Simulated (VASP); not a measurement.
NaCo2O4:

```
CELL_PARAMETERS angstrom
10.81492 0.00000 0.00000
0.00000 1.46582 2.66323
0.00000 -1.46582 2.66323
ATOMIC_POSITIONS crystal
Co 0.25541 0.00247 0.00247
Co 0.74459 0.00247 0.00247
Na 0.00000 0.66924 0.66924
O 0.15019 0.34720 0.34720
O 0.33588 0.64907 0.64907
O 0.66412 0.64907 0.64907
O 0.84981 0.34720 0.34720
```

The cell comes from a database or a generator and needn't be the stable form of this composition.

```yaml
Program: VASP 6.6.1
Task: single point
Functional: PBE
Potentials_or_basis: VASP PAW PBE potentials, release 64 (Co, Na_pv, O)
Cutoff: 520 eV
k_mesh: 3 × 10 × 10
Occupations: fermi-dirac, width 0.05 eV
Spin: collinear spin, ferromagnetic start
Starting_moments: "[2.0, 2.0, 0.0, 0.0, 0.0, 0.0, 0.0] μB"
```

On this cell: pressure -14.3 GPa; largest force 1.466 eV/Å; net moment 0.99 μB per cell; site moments Co +0.38; Na -0.00; O +0.01, +0.09 μB; band gap on the k mesh none (metal or under the smearing width).

The same run follows on a disturbed copy (atoms moved at random, drawn with an rms of 0.05 Å):

```
Co Na O
1.0
    10.81492    0.00000    0.00000
     0.00000    1.46582    2.66323
     0.00000   -1.46582    2.66323
Co Na O
2 1 4
Cartesian
  2.8137 -0.0176 0.0297
  8.0166 0.0230 0.0015
  -0.0478 -0.0066 3.5912
  1.6099 0.0206 1.8485
  3.6419 -0.0285 3.4723
  7.1539 -0.0453 3.5000
  9.1874 0.0205 1.8850
```

**Question.** What changes?

**Answer.** The energy (extrapolated to zero smearing) moves by +22.3 meV/atom; pressure -14.6 GPa; largest force 1.942 eV/Å; net moment 0.99 μB per cell; site moments Co +0.38, +0.36; Na -0.00; O +0.01, +0.10, +0.09 μB; band gap on the k mesh none (metal or under the smearing width).

Forces in eV/Å, atoms in the order of the input:
```
Co  -1.790 -0.009 -0.752
Co   0.970 -0.661 -0.121
Na   0.208  0.053  0.053
O    1.891 -0.165 -0.085
O   -0.325  0.150  0.832
O    0.767  0.682  0.405
O   -1.721 -0.050 -0.330
```

Stress tensor (GPa, compression positive):
```
-11.34  -0.58   0.32
 -0.58 -13.60   0.01
  0.32   0.01 -18.74
```

Caveats: semilocal functionals often make such compounds metallic where correlation or magnetic order opens a gap, which also shifts bond lengths; forces of over 1 eV/Å show positions far from the minimum, so gaps and moduli don't describe the material at rest (some runs).

Timing: of two timed runs behind this (PBE single point; inputs of 7 atoms), the shorter took 5.5 min of wall time and the longer 15 min, on one MPI rank of AMD EPYC 9R45 (Zen 5). Launch command: `mpirun -np 1 vasp_std > vasp.out`. The hosts were shared, so the times are rough.
